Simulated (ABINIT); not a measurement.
# TiSe2 (P-3m1) in ABINIT: settings compared

One crystal, TiSe2, is run at these levels: PBEsol, r2SCAN; tasks: single point.

The COD entry that gives the cell may itself be a prediction, so a difference from it is no test against experiment.

Program: ABINIT 10.8.3 (patched build). These are calculated values, not measurements. Logs are shortened: lines on timing, memory, paths and dates and some standing lists are left out, and cuts for length are marked. The log counts tension as positive stress, the text compression.

**1. The crystal as given**

Symmetry: P-3m1, No. 164, trigonal system. Conventional cell: a = 3.536 Å, b = 3.536 Å, c = 6.004 Å, α = 90.00°, β = 90.00°, γ = 120.00°. Se (site symmetry 3m) has 3 Ti at 2.55 Å as nearest neighbours. Around Ti (site symmetry -3m) lie 6 Se at 2.55 Å.

**2. Single point, PBEsol**

Input file run.abi:

```
pp_dirpath "./"
pseudos "Se.GGA_PBE-JTH.xml, Ti.GGA_PBE-JTH.xml"

acell 3.536 3.536 6.004 Angstrom
rprim
     1.0000000000     0.0000000000     0.0000000000
    -0.5000000000     0.8660254038     0.0000000000
     0.0000000000     0.0000000000     1.0000000000
ntypat 2
znucl 34 22
natom 3
typat 1 1 2
xred
     0.6666666667     0.3333333333     0.7448000000
     0.3333333333     0.6666666667     0.2552000000
     0.0000000000     0.0000000000     0.0000000000

ecut 15.0
pawecutdg 30.0

kptopt 1
ngkpt 12 12 6
nshiftk 1
shiftk 0.0 0.0 0.0

ixc -116133

nband 16
occopt 3
tsmear 0.00183747

nstep 100
tolvrs 1.0e-9

iomode 3
prtwf 0
prteig 0
prtebands 0
enunit 2
prtden 1
prtvha 1
prtvclmb 1
prtpot 1
```

Potentials or basis: JTH PAW PBE v2.0.

Started as:

```sh
$ abinit run.abi > log 2>&1
```

run.abo:

```text
.Version 10.8.3 of ABINIT
 Symmetries : space group P-3 m 1 (#164); Bravais hP (primitive hexag.)
================================================================================
 Values of the parameters that define the memory need of the present run
     intxc =       0    ionmov =       0      iscf =      17    lmnmax =      18
     lnmax =       6     mgfft =      40  mpssoang =       3    mqgrid =    3001
     natom =       3  nloc_mem =       2    nspden =       1   nspinor =       1
    nsppol =       1      nsym =      12    n1xccc =       1    ntypat =       2
    occopt =       3   xclevel =       2
       mpw =        1230          nfft =       23040          nkpt =         100
 PAW method is used; the additional fine FFT grid is defined by:
   mgfftf=        60    nfftf =     77760
================================================================================
================================================================================

--------------------------------------------------------------------------------
------------- Echo of variables that govern the present computation ------------
--------------------------------------------------------------------------------
 -outvars: echo values of preprocessed input variables --------
            acell      6.6820715812E+00  6.6820715812E+00  1.1345915660E+01 Bohr
              amu      7.89600000E+01  4.78800000E+01
             ecut      1.50000000E+01 Hartree
           enunit           2
                       outvar_i_n : Printing only first  50 k-points.
              ixc     -116133
                       outvar_i_n : Printing only first  50 k-points.
         kptrlatt       12    0    0      0   12    0      0    0    6
          kptrlen      6.80754940E+01
            natom           3
            nband          16
            ngfft          24      24      40
          ngfftdg          36      36      60
             nkpt         100
            nstep         100
             nsym          12
           ntypat           2
                       prtocc : prtvol=0, do not print more k-points.
           occopt           3
        pawecutdg      3.00000000E+01 Hartree
         pawxcdev           0
        prtebands           0
           prteig           0
           prtpot           1
         prtvclmb           1
           prtvha           1
            prtwf           0
            rprim      1.0000000000E+00  0.0000000000E+00  0.0000000000E+00
                      -5.0000000000E-01  8.6602540380E-01  0.0000000000E+00
                       0.0000000000E+00  0.0000000000E+00  1.0000000000E+00
          spgroup         164
           tolvrs      1.00000000E-09
           tsmear      1.83747000E-03 Hartree
            typat      1  1  2
           useylm           1
                       outvars : Printing only first  50 k-points.
           xangst      1.7680000000E+00  1.0207552759E+00  4.4717792000E+00
                      -4.5709895909E-16  2.0415105519E+00  1.5322208000E+00
                       0.0000000000E+00  0.0000000000E+00  0.0000000000E+00
            xcart      3.3410357906E+00  1.9289479131E+00  8.4504379835E+00
                      -8.6379184511E-16  3.8578958262E+00  2.8954776764E+00
                       0.0000000000E+00  0.0000000000E+00  0.0000000000E+00
             xred      6.6666666667E-01  3.3333333333E-01  7.4480000000E-01
                       3.3333333333E-01  6.6666666667E-01  2.5520000000E-01
                       0.0000000000E+00  0.0000000000E+00  0.0000000000E+00
            znucl       34.00000   22.00000

================================================================================

 chkinp: Checking input parameters for consistency.

================================================================================
== DATASET  1 ==================================================================

--- !DatasetInfo
iteration_state: {dtset: 1, }
dimensions: {natom: 3, nkpt: 100, mband: 16, nsppol: 1, nspinor: 1, nspden: 1, mpw: 1230, }
cutoff_energies: {ecut:  15.0, pawecutdg:  30.0, }
electrons: {nelect:   2.40000000E+01, charge:   0.00000000E+00, occopt:   3.00000000E+00, tsmear:   1.83747000E-03, }
meta: {optdriver: 0, ionmov: 0, optcell: 0, iscf: 17, paral_kgb: 0, }
...

 Real(R)+Recip(G) space primitive vectors, cartesian coordinates (Bohr,Bohr^-1):
 R(1)=  6.6820716  0.0000000  0.0000000  G(1)=  0.1496542  0.0864029  0.0000000
 R(2)= -3.3410358  5.7868437  0.0000000  G(2)=  0.0000000  0.1728058  0.0000000
 R(3)=  0.0000000  0.0000000 11.3459157  G(3)=  0.0000000  0.0000000  0.0881374
 Unit cell volume ucvol=  4.3872505E+02 bohr^3
 Angles (23,13,12)=  9.00000000E+01  9.00000000E+01  1.20000000E+02 degrees

 Coarse grid specifications (used for wave-functions):

[... 76 lines left out ...]
- [  0.00000000E+00,   0.00000000E+00,   4.11779803E-05, ]
pressure_GPa:  -2.1502E+00
xred      :
- [  6.6667E-01,   3.3333E-01,   7.4480E-01, Se]
- [  3.3333E-01,   6.6667E-01,   2.5520E-01, Se]
- [  0.0000E+00,   0.0000E+00,   0.0000E+00, Ti]
cartesian_forces: # hartree/bohr
- [  1.07457503E-28,   1.86121855E-28,   1.42279409E-03, ]
- [ -1.34321879E-28,  -3.25713246E-28,  -1.42279409E-03, ]
- [  2.68643757E-29,   1.39591391E-28,  -0.00000000E+00, ]
force_length_stats: {min:   1.42152915E-28, max:   1.42279409E-03, mean:   9.48529392E-04, }
...

 Integrated electronic density in atomic spheres:
 ------------------------------------------------
 Atom  Sphere_radius  Integrated_density
    1        2.21132          3.96725742
    2        2.21132          3.96725742
    3        2.30803         10.11546251

================================================================================

 ----iterations are completed or convergence reached----

 Mean square residual over all n,k,spin=   44.479E-08; max=  18.680E-05
 reduced coordinates (array xred) for    3 atoms
       0.666666666667      0.333333333333      0.744800000000
       0.333333333333      0.666666666667      0.255200000000
       0.000000000000      0.000000000000      0.000000000000
 rms dE/dt=  7.6098E-03; max dE/dt=  1.6143E-02; dE/dt below (all hartree)
    1      -0.000000000000      0.000000000000     -0.016142901731
    2       0.000000000000      0.000000000000      0.016142901731
    3       0.000000000000      0.000000000000      0.000000000000

 cartesian coordinates (angstrom) at end:
    1      1.76800000000000     1.02075527594560     4.47177920000000
    2     -0.00000000000000     2.04151055189120     1.53222080000000
    3      0.00000000000000     0.00000000000000     0.00000000000000

 cartesian forces (hartree/bohr) at end:
    1      0.00000000000000     0.00000000000000     0.00142279408863
    2     -0.00000000000000    -0.00000000000000    -0.00142279408863
    3      0.00000000000000     0.00000000000000    -0.00000000000000
 frms,max,avg= 6.7071157E-04 1.4227941E-03   0.000E+00  0.000E+00  0.000E+00 h/b

 cartesian forces (eV/Angstrom) at end:
    1      0.00000000000000     0.00000000000000     0.07316301368005
    2     -0.00000000000000    -0.00000000000000    -0.07316301368005
    3      0.00000000000000     0.00000000000000    -0.00000000000000
 frms,max,avg= 3.4489375E-02 7.3163014E-02   0.000E+00  0.000E+00  0.000E+00 e/A
 length scales=  6.682071581210  6.682071581210 11.345915659950 bohr
              =  3.536000000000  3.536000000000  6.004000000000 angstroms
 Fermi (or HOMO) energy (hartree) =   0.08739   Average Vxc (hartree)=  -0.37885
 Eigenvalues (hartree) for nkpt= 100  k points:
 kpt#   1, nband= 16, wtk=  0.00116, kpt=  0.0000  0.0000  0.0000 (reduced coord)
  -2.01941   -1.14957   -1.14917   -1.14917   -0.42527   -0.37215   -0.11009    0.00335
   0.00335    0.09543    0.10460    0.10460    0.10621    0.10621    0.11097    0.21079
      occupation numbers for kpt#   1
   2.00000    2.00000    2.00000    2.00000    2.00000    2.00000    2.00000    2.00000
   2.00000    0.02498    0.00017    0.00017    0.00007    0.00007    0.00001    0.00000
 prteigrs : prtvol=0 or 1, do not print more k-points.

 Fermi (or HOMO) energy (eV) =   2.37813   Average Vxc (eV)= -10.30904
 Eigenvalues (   eV  ) for nkpt= 100  k points:
 kpt#   1, nband= 16, wtk=  0.00116, kpt=  0.0000  0.0000  0.0000 (reduced coord)
 -54.95089  -31.28148  -31.27058  -31.27058  -11.57219  -10.12666   -2.99562    0.09103
   0.09103    2.59665    2.84631    2.84631    2.89015    2.89015    3.01974    5.73601
 prteigrs : prtvol=0 or 1, do not print more k-points.

--- !EnergyTerms
iteration_state     : {dtset: 1, }
comment             : Components of total free energy in Hartree
kinetic             :  1.45096565616244E+01
hartree             :  2.29067921564082E+01
xc                  : -1.57480884282818E+01
Ewald energy        : -4.92603647672499E+01
psp_core            :  4.80764717951520E+00
local_psp           : -6.15642792955430E+01
PAW spherical_terms :  6.46669672311846E+00
internal            : -7.78819398704084E+01
'-kT*entropy'       : -2.50401337046778E-04
total_energy        : -7.78821902717455E+01
total_energy_eV     : -2.11928236116745E+03
...

--- !EnergyTermsDC
iteration_state     : {dtset: 1, }
comment             : '"Double-counting" decomposition of free energy'
band_energy         : -1.25992973723811E+01
Ewald energy        : -4.92603647672499E+01
psp_core            :  4.80764717951520E+00
xc_dc               : -2.78218263884951E+01
PAW spherical_terms :  6.99190141443337E+00
internal            : -7.78819399341776E+01
'-kT*entropy'       : -2.50401337046778E-04
total_energy_dc     : -7.78821903355146E+01
total_energy_dc_eV  : -2.11928236290270E+03
...

--- !EnergyTermsWithPAWCore
iteration_state     : {dtset: 1, }
comment             : 'Components of total free energy, including PAW core contributions'
Total energy        : -5.70988010146910E+03
Total energy DC     : -5.70988010153287E+03
Total energy (eV)   : -1.55373752859317E+05
Total energy DC (eV): -1.55373752861052E+05
...

 Cartesian components of stress tensor (hartree/bohr^3)
  sigma(1 1)=  8.90370071E-05  sigma(3 2)=  0.00000000E+00
  sigma(2 2)=  8.90370067E-05  sigma(3 1)=  0.00000000E+00
  sigma(3 3)=  4.11779803E-05  sigma(2 1)=  0.00000000E+00

-Cartesian components of stress tensor (GPa)         [Pressure= -2.1502E+00 GPa]
- sigma(1 1)=  2.61955919E+00  sigma(3 2)=  0.00000000E+00
- sigma(2 2)=  2.61955918E+00  sigma(3 1)=  0.00000000E+00
- sigma(3 3)=  1.21149801E+00  sigma(2 1)=  0.00000000E+00

== END DATASET(S) ==============================================================
================================================================================

 -outvars: echo values of variables after computation  --------
            acell      6.6820715812E+00  6.6820715812E+00  1.1345915660E+01 Bohr
           etotal     -7.7882190336E+01
            fcart      1.0745750288E-28  1.8612185464E-28  1.4227940886E-03
                      -1.3432187860E-28 -3.2571324562E-28 -1.4227940886E-03
                       2.6864375720E-29  1.3959139098E-28 -0.0000000000E+00
            rprim      1.0000000000E+00  0.0000000000E+00  0.0000000000E+00
                      -5.0000000000E-01  8.6602540380E-01  0.0000000000E+00
                       0.0000000000E+00  0.0000000000E+00  1.0000000000E+00
           strten      8.9037007051E-05  8.9037006654E-05  4.1177980277E-05
                       0.0000000000E+00  0.0000000000E+00  0.0000000000E+00
           xangst      1.7680000000E+00  1.0207552759E+00  4.4717792000E+00
                      -4.5709895909E-16  2.0415105519E+00  1.5322208000E+00
                       0.0000000000E+00  0.0000000000E+00  0.0000000000E+00
             xred      6.6666666667E-01  3.3333333333E-01  7.4480000000E-01
                       3.3333333333E-01  6.6666666667E-01  2.5520000000E-01
                       0.0000000000E+00  0.0000000000E+00  0.0000000000E+00
 Calculation completed.
```

Wall time 77 s (1 thread of Arm Neoverse V1, shared host); peak memory 0.17 GiB.

Results:

```yaml
Free_energy: -2119.2824 eV
Pressure: -2.2 GPa
Largest_force: 0.073 eV/Å
Band_gap_on_the_k_mesh: none (metal or under the smearing width)
Valence_electrons_inside_the_program's_atomic_spheres: Se 3.97; Ti 10.12
```

Forces on the atoms (eV/Å):
```
Se   0.000  0.000  0.073
Se   0.000  0.000 -0.073
Ti   0.000  0.000  0.000
```

Caveat: the PAW data sets were made with another functional, which shifts forces and pressure a little; this functional lacks dispersion, which binds the layers, so the pressure and a relaxed spacing across them are unreliable.

(Part 1 of 2 ends here.)
